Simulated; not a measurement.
BW2:

```
W B
1.0
    -2.78400    2.78400    2.37200
     2.78400   -2.78400    2.37200
     2.78400    2.78400   -2.37200
W B
4 2
Direct
  0.83080 0.66920 0.50000
  0.33080 0.83080 0.16160
  0.16920 0.33080 0.50000
  0.66920 0.16920 0.83840
  0.75000 0.75000 0.00000
  0.25000 0.25000 0.00000
```

Base run:

- Program: an electronic-structure code
- Functional: r2SCAN
- Potentials or basis: built-in PAW
- Cutoff: 500 eV (not typed: the program's choice for these potentials)
- k mesh: 5 × 5 × 5
- Occupations: fermi-dirac, width 0.05 eV
- Spin: no spin polarisation

Its results: band gap on the k mesh none (metal or under the smearing width); pressure 0.2 GPa; largest force 0.138 eV/Å.

Question: After a change of settings the same cell gave: band gap on the k mesh none (metal or under the smearing width); pressure 8.8 GPa; largest force 0.164 eV/Å. Which change was it?
A. functional from r2SCAN to BLYP; cutoff from 500 eV (not typed: the program's choice for these potentials) to 420 eV (not typed: the program's choice for these potentials)
B. functional from r2SCAN to revPBE; cutoff from 500 eV (not typed: the program's choice for these potentials) to 420 eV (not typed: the program's choice for these potentials)
C. functional from r2SCAN to PBEsol; cutoff from 500 eV (not typed: the program's choice for these potentials) to 420 eV (not typed: the program's choice for these potentials)
D. functional from r2SCAN to RPBE; cutoff from 500 eV (not typed: the program's choice for these potentials) to 420 eV (not typed: the program's choice for these potentials)

Answer: D.

Caveats: spin-orbit coupling is left out, which moves the levels of the heavy elements; the PAW data sets come from PBE, with cores solved anew for the run's functional, which leaves a small shift of forces and pressure.

Runs at the PBE level aren't shown here.

Cost: 6 timed runs behind this (inputs of 6 atoms) took 12 to 25 s of wall time each (median 16 s), on 2 threads of Arm Neoverse N1. For example: PBEsol band structure, 12 s; RPBE band structure, 12 s; BLYP band structure, 12 s; revPBE band structure, 19 s; r2SCAN band structure, 25 s. Launch command: `dft run input.yaml --threads 2 --pin off --max-ram 5632MiB --backend cpu --events-out ev --progress --plain --runs-dir out`. Each time covers all that its run computed. The hosts were shared, so the times are rough. The program was a development build.
